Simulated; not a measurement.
## BaTiO3: the effect of functional

BaTiO3:

```
Ba Ti O
1.0
     2.82737    1.63238    2.31839
    -2.82737    1.63238    2.31839
     0.00000   -3.26476    2.31839
Ba Ti O
1 1 3
Direct
  0.00000 0.00000 0.00000
  0.48450 0.48450 0.48450
  0.50860 0.01750 0.50860
  0.01750 0.50860 0.50860
  0.50860 0.50860 0.01750
```

Alike in all runs:

```yaml
Program: an electronic-structure code
Task: band structure
Potentials_or_basis: all-electron LAPW, scalar-relativistic
Cutoff: 408 eV (chosen from the basis error)
Basis_error_allowed: 0.002 eV/atom
k_mesh: 7 × 7 × 7
Occupations: fermi-dirac, width 0.05 eV
Spin: no spin polarisation
```

```csv
functional,gap on the mesh (eV),pressure (GPa),largest force (eV/Å)
LDA,?,?,?
PBEsol,2.45,-1.2,0.14
r2SCAN,2.85,1.8,0.13
```

**Question.** What does the run with functional LDA give?

**Answer.** gap on the mesh 2.41 eV; pressure -5.9 GPa; largest force 0.16 eV/Å.

Caveats: spin-orbit coupling is left out, which moves the levels of the heavy elements.

A k mesh can miss the band edges.

Wall times with 5 atoms in the input: PBEsol band structure, 47 s; LDA band structure, 48 s; r2SCAN band structure, 52 s. They ran on 4 threads of Intel Xeon at 2.5 GHz (Skylake/Cascade Lake). Each time covers all that its run computed. The hosts were shared, so the times are rough. The program was a development build.
